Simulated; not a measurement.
A relaxation computed with an electronic-structure code, from input to last step.

```yaml
crystal:
  lattice:
    - [3.1905933272, 0.0, 0.0]
    - [-1.5952966636, 2.7631348745, 0.0]
    - [0.3861498846, 0.0, 4.8268735573]
  atoms:
    - { symbol: Mg, position: [0.0, 0.0, 0.0] }
    - { symbol: H, position: [0.6847641639, 0.3318032291, 0.5843534515] }
    - { symbol: H, position: [0.3152358361, 0.6681967709, 0.4156465485] }
    - { symbol: O, position: [0.6842680186, 0.3328488209, 0.784646113] }
    - { symbol: O, position: [0.3157319814, 0.6671511791, 0.215353887] }
basis:
  ecutwfc: 420
kpoints:
  mp_grid: { grid: [12, 12, 6] }
hamiltonian:
  xc: pbe
scf:
  occupations: { method: gaussian, width: 0.02 }
output:
  forces: true
  stress: true
  eigenvalues: true
relax:
  adjacent_minimum: "off"
  f_tol: 0.008
  max_steps: 40
```

```bash
dft run input.yaml --threads 1 --pin off --max-ram 2560MiB --backend cpu --events-out ev --progress --plain --runs-dir out
```

Method: DFT PBE, scalar-relativistic, plane waves, PAW.

Of 5 frames 5 are shown, positions in Å and forces in eV/Å; the SCF threshold varies from step to step.

```xyz
5
Lattice="3.1906 0.0000 0.0000 -1.5953 2.7631 0.0000 0.3861 0.0000 4.8269" Properties=species:S:1:pos:R:3:forces:R:3 pbc="T T T" step=1 free_energy_over_end_meV_per_atom=0.39
Mg    0.0000    0.0000    0.0000    0.0000    0.0000    0.0000
H     1.8811    0.9168    2.8206    0.0311    0.0024    0.0583
H     0.1003    1.8463    2.0063   -0.0311   -0.0024   -0.0583
O     1.9552    0.9197    3.7874    0.0647   -0.0022   -0.0631
O     0.0262    1.8434    1.0395   -0.0647    0.0022    0.0631
5
Lattice="3.1906 0.0000 0.0000 -1.5953 2.7631 0.0000 0.3861 0.0000 4.8269" Properties=species:S:1:pos:R:3:forces:R:3 pbc="T T T" step=2 free_energy_over_end_meV_per_atom=0.15
Mg    0.0000    0.0000    0.0000    0.0000    0.0000    0.0000
H     1.8964    0.9168    2.8209   -0.0002   -0.0056    0.0214
H     0.0851    1.8463    2.0060    0.0002    0.0056   -0.0214
O     1.9611    0.9194    3.7875    0.0539    0.0001   -0.0195
O     0.0204    1.8437    1.0394   -0.0539   -0.0001    0.0195
5
Lattice="3.1906 0.0000 0.0000 -1.5953 2.7631 0.0000 0.3861 0.0000 4.8269" Properties=species:S:1:pos:R:3:forces:R:3 pbc="T T T" step=3 free_energy_over_end_meV_per_atom=0.05
Mg    0.0000    0.0000    0.0000    0.0000    0.0000    0.0000
H     1.9047    0.9123    2.8221   -0.0114   -0.0010   -0.0031
H     0.0767    1.8508    2.0048    0.0114    0.0010    0.0031
O     1.9680    0.9180    3.7882    0.0310    0.0032    0.0019
O     0.0135    1.8451    1.0387   -0.0310   -0.0032   -0.0019
5
Lattice="3.1906 0.0000 0.0000 -1.5953 2.7631 0.0000 0.3861 0.0000 4.8269" Properties=species:S:1:pos:R:3:forces:R:3 pbc="T T T" step=4 free_energy_over_end_meV_per_atom=0.00
Mg    0.0000    0.0000    0.0000    0.0000    0.0000    0.0000
H     1.9004    0.9137    2.8228    0.0024   -0.0004   -0.0077
H     0.0811    1.8494    2.0041   -0.0024    0.0004    0.0077
O     1.9750    0.9184    3.7881   -0.0033    0.0018    0.0083
O     0.0065    1.8448    1.0388    0.0033   -0.0018   -0.0083
5
Lattice="3.1906 0.0000 0.0000 -1.5953 2.7631 0.0000 0.3861 0.0000 4.8269" Properties=species:S:1:pos:R:3:forces:R:3 pbc="T T T" step=5 free_energy_over_end_meV_per_atom=0.00
Mg    0.0000    0.0000    0.0000    0.0000    0.0000    0.0000
H     1.9017    0.9134    2.8226    0.0002   -0.0001    0.0057
H     0.0797    1.8497    2.0043   -0.0002    0.0001   -0.0057
O     1.9744    0.9188    3.7883   -0.0005   -0.0001   -0.0070
O     0.0070    1.8444    1.0386    0.0005    0.0001    0.0070
```

The run took 72 s on 1 thread of Arm Neoverse V1, with other jobs on the host, peak memory 0.52 GiB.

The cell holds layers, and where no dispersion correction was added their binding is poorly described.